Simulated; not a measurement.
## Straining SnAs

Computed with an electronic-structure code, DFT PBEsol, scalar-relativistic, plane waves, PAW. (420 eV cutoff, 14×14×10 k-mesh, Gaussian smearing of 0.10 eV, no spin polarisation)

Starting point, cell and atoms relaxed:

```yaml
crystal:
  lattice:
    - [2.85649, 2.85649, 0.00000]
    - [-2.85649, 2.85649, 0.00000]
    - [0.00000, 0.00000, 5.71298]
  atoms:
    - { symbol: Sn, position: [0.00000, 0.00000, 0.00000] }
    - { symbol: Sn, position: [0.50000, 0.50000, 0.50000] }
    - { symbol: As, position: [0.50000, 0.50000, 0.00000] }
    - { symbol: As, position: [0.00000, 0.00000, 0.50000] }
```

Deformation: shear that moves c along a by the strain times its height over the a-b plane, the cell held and the atoms relaxed, all within the symmetry that the strain leaves. Energies are extrapolated to zero smearing. On this cell's mesh the reference holds a stress of up to 0.10 GPa.

| strain (%) | ΔE (meV/atom) | a (Å) | b (Å) | c (Å) |
| --- | --- | --- | --- | --- |
| +0.0 | 0.0 | 4.040 | 4.040 | 5.713 |
| +1.5 | 0.5 | 4.040 | 4.040 | 5.714 |
| +3.0 | 2.0 | 4.040 | 4.040 | 5.716 |
| +4.5 | 4.3 | 4.040 | 4.040 | 5.719 |
| +6.0 | 7.5 | 4.040 | 4.040 | 5.723 |
| +9.0 | 16.6 | 4.040 | 4.040 | 5.736 |

(1) Does one stiffness describe the whole range?

## Answers

(1) No: the innermost pair of points gives (1/V) d²E/dε² = 31 GPa and a cubic fit over all points 27 GPa, so terms beyond the third order count over this range.

Run times: 6 of the runs behind this (PBEsol single point; inputs of 4 atoms) needed 53 s to 3 min of wall time each (median 2.3 min), on one thread of Arm Neoverse V1. Launch command: `dft run input.yaml --threads 1 --pin off --max-ram 2560MiB --backend cpu --events-out ev --progress --plain --runs-dir out`. The hosts were shared, and the program was a development build.
